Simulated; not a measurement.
## Nb2N, space group P-3m1: relaxations under a series of pressures

Run with an electronic-structure code, Python API.

Script `compress.py`:
```python
'''Volume and enthalpy of Nb2N against pressure.'''

import dft as az
import numpy as np

def edges_and_angles(cell):
    cell = np.asarray(cell)
    a, b, c = np.linalg.norm(cell, axis=1)
    cosines = cell[1] @ cell[2] / (b * c), cell[0] @ cell[2] / (a * c), cell[0] @ cell[1] / (a * b)
    return (a, b, c, *np.degrees(np.arccos(cosines)))

lattice = az.Lattice.of(
    [3.15742, 0.0, 0.0],
    [-1.57871, 2.734406, 0.0],
    [0.0, 0.0, 4.856693],
)
sites = [
    ('Nb', [2 / 3, 1 / 3, 0.25242]),
    ('Nb', [1 / 3, 2 / 3, 0.74758]),
    ('N', [0.0, 0.0, 0.5]),
]
crystal = az.Crystal(lattice=lattice)
for symbol, position in sites:
    crystal = crystal.atom(symbol, position)

model = crystal.calculation()
model = model.functional(az.Functional.PBESOL)
model = model.kpoints(11, 11, 6)
model = model.occupations('fermi_dirac')
model = model.scf(tolerance=1e-09)

# H = F + PV, with 1 GPa A^3 = 1/160.21766 eV
rows = []
for pressure in [-2, 0, 2, 5, 10]:
    out = model.relax(cell=True, pressure=pressure).run(threads=1, pin='off')
    cell = out.lattice.cell_ang
    n_atoms = len(out.lattice.sites)
    volume = abs(np.linalg.det(cell)) / n_atoms
    enthalpy = out.report['free_energy_ev'] / n_atoms + pressure * volume / 160.21766
    rows.append((pressure, volume, enthalpy, *edges_and_angles(cell)))
    print(f'{pressure} GPa done: {volume:.4f} A^3/atom')

print(' P (GPa)  V (A^3/atom)  H (eV/atom)     a       b       c')
for row in rows:
    print('{:8.1f} {:12.4f} {:14.5f} {:7.4f} {:7.4f} {:7.4f}'.format(*row[:6]))
p, v = np.array([row[0] for row in rows], float), np.array([row[1] for row in rows])
print('mean bulk modulus between rows (GPa):', np.round(-np.diff(p) / np.diff(np.log(v)), 1))
```

```console
$ python compress.py
DeckWarning: basis.ecutwfc = 420 eV, auto-derived from the records' recommended cutoffs: set by Nb (normal level)
DeckWarning: relax.cell: scf.convergence.dr2_threshold = 1e-9 eV is looser than the 3e-10 eV advised for a relaxation that steers and ends on the stress (1e-10 eV for each atom of the cell: 3). What an SCF threshold leaves in a stress goes as its square root, [...]
-2 GPa done: 13.5523 A^3/atom
0 GPa done: 13.4420 A^3/atom
2 GPa done: 13.3366 A^3/atom
5 GPa done: 13.1868 A^3/atom
10 GPa done: 12.9558 A^3/atom
 P (GPa)  V (A^3/atom)  H (eV/atom)     a       b       c
    -2.0      13.5523    -3124.24370  3.1242  3.1242  4.8096
     0.0      13.4420    -3124.07522  3.1153  3.1153  4.7980
     2.0      13.3366    -3123.90809  3.1067  3.1067  4.7867
     5.0      13.1868    -3123.65980  3.0944  3.0944  4.7706
    10.0      12.9558    -3123.25193  3.0751  3.0751  4.7461
mean bulk modulus between rows (GPa): [244.8 254.1 265.5 282.9]
```
(Warnings from the package without file and line, shortened.)

The volume falls from 13.55 Å³ an atom at -2 GPa to 12.96 at 10 GPa, by 4.4 %. Between -2 and 0 GPa, -V dP/dV is about 245 GPa, a mean over that step.

Reading the output:
- Absolute energies stand on the zero of these potentials, so only differences at equal settings mean something.
- The run is spin-unpolarised.
- At a fixed pressure a relaxation lowers the enthalpy F + PV, while F alone can rise.
- The mesh is modest for a metal, so energies can be off by several to tens of meV an atom and pressures by half a GPa or more; differences at equal mesh fare better.
- The structure comes from a database of computed cells and needn't be a stable or known phase.
- Symmetry holds the cell in this phase, whether or not it is the stable one at each pressure.
- Finished in 120 s on 1 thread of Arm Neoverse V2, on a shared host, peak memory 0.46 GiB.
